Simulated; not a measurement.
BaO2:

```xyz
3
Lattice="-1.9008 1.9008 3.3893 1.9008 -1.9008 3.3893 1.9008 1.9008 -3.3893" Properties=species:S:1:pos:R:3 pbc="T T T"
Ba    0.0000    0.0000    0.0000
O     0.0000    0.0000    4.1302
O     0.0000    0.0000    2.6484
```

- Program: an electronic-structure code
- Task: relaxation of cell and atoms
- Functional: PBE
- Potentials or basis: built-in PAW
- Cutoff: 420 eV (not typed: the program's choice for these potentials)
- k mesh: 10 × 10 × 10
- Occupations: fermi-dirac, width 0.05 eV
- Spin: no spin polarisation

At the start: volume 16.33 Å³/atom.

**Question.** How do energy, volume and symmetry change on relaxing?

**Answer.** It ends after 7 steps and the volume is 16.97 Å³/atom (+3.9 %); space group I4/mmm (No. 139, to 0.05 Å).

The path:
| step | energy change (eV) | largest force (eV/Å) | volume (Å³) |
| --- | --- | --- | --- |
| 1 | 0.0000 | 0.0724 | 48.98 |
| 2 | -0.0108 | 0.0784 | 50.68 |
| 3 | -0.0113 | 0.0150 | 50.74 |
| 4 | -0.0114 | 0.0070 | 50.79 |
| 5 | -0.0173 | 0.0104 | 50.79 |
| 6 | -0.0170 | 0.0003 | 50.90 |
| 7 | -0.0175 | 0.0002 | 50.90 |

Final structure:
```cif
data_structure
_symmetry_space_group_name_H-M 'P 1'
_symmetry_Int_Tables_number 1
_cell_length_a 4.3974
_cell_length_b 4.3974
_cell_length_c 4.3974
_cell_angle_alpha 128.301
_cell_angle_beta 128.301
_cell_angle_gamma 76.138
_cell_volume 50.90
loop_
_atom_site_label
_atom_site_type_symbol
_atom_site_fract_x
_atom_site_fract_y
_atom_site_fract_z
_atom_site_occupancy
Ba1 Ba 0.00000 0.00000 0.00000 1
O1 O 0.60771 0.60771 0.00000 1
O2 O 0.39229 0.39229 0.00000 1
```

Caveat: the plane-wave basis is chosen anew once the cell has moved, so the energies of steps on either side of that aren't comparable; the pressure holds a Pulay correction of +0.5 GPa for the finite cutoff.

A run of the PBE cell relaxation behind this (3 atoms in its input) took 32 s of wall time on one thread of Intel Xeon at 2.3 GHz, with a peak memory of 0.41 GiB. The command was `dft run input.yaml --threads 1 --pin off --max-ram 3584MiB --backend cpu --events-out ev --progress --plain --runs-dir out`. The host was shared, so the time is rough. The program was a development build.
